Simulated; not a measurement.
## CaPb3: hydrostatic pressure series

All numbers below come from DFT r2SCAN, scalar-relativistic, plane waves, PAW. Settings: 500 eV cutoff, 10×10×10 k-mesh, Gaussian smearing of 0.10 eV, no spin polarisation.

Starting point, cell and atoms relaxed:

```
Ca Pb
1.0
     4.91399    0.00000    0.00000
     0.00000    4.91399    0.00000
     0.00000    0.00000    4.91399
Ca Pb
1 3
Cartesian
  0.0000 0.0000 0.0000
  0.0000 2.4570 2.4570
  2.4570 0.0000 2.4570
  2.4570 2.4570 0.0000
```

Cell and atoms are relaxed at each pressure within the symmetry of the start, at zero temperature, so transitions that lower the symmetry aren't seen. The k-mesh given is that at zero pressure and may differ at others. a, b and c are the lengths of the cell vectors above.

Spin–orbit coupling is left out, which can shift energies with elements as heavy as these.

```
P (GPa) V (Å³/atom) V/V0  a (Å) b (Å) c (Å)
     -2        31.23  1.053  4.999  4.999  4.999
      0        29.66  1.000  4.914  4.914  4.914
      2        28.44  0.959  4.845  4.845  4.845
      5        26.99  0.910  4.762  4.762  4.762
     10        25.21  0.850  4.655  4.655  4.655
     20        22.84  0.770  4.504  4.504  4.504
     40        20.12  0.678  4.318  4.318  4.318
```

What bulk modulus and pressure derivative fit these points?

A third-order Birch–Murnaghan fit gives B0 = 42 GPa and B0' = 4.5.

Timing: 7 of the runs behind this (inputs of 4 atoms) needed 79 s to 1.7 min of wall time each (median 88 s), on one thread of Intel Xeon Platinum 8259CL (Skylake/Cascade Lake). Of these: r2SCAN cell relaxation, 91 s. Launch command: `dft run input.yaml --threads 1 --pin off --max-ram 2560MiB --backend cpu --events-out ev --progress --plain --runs-dir out`. The hosts were shared, and the program was a development build.
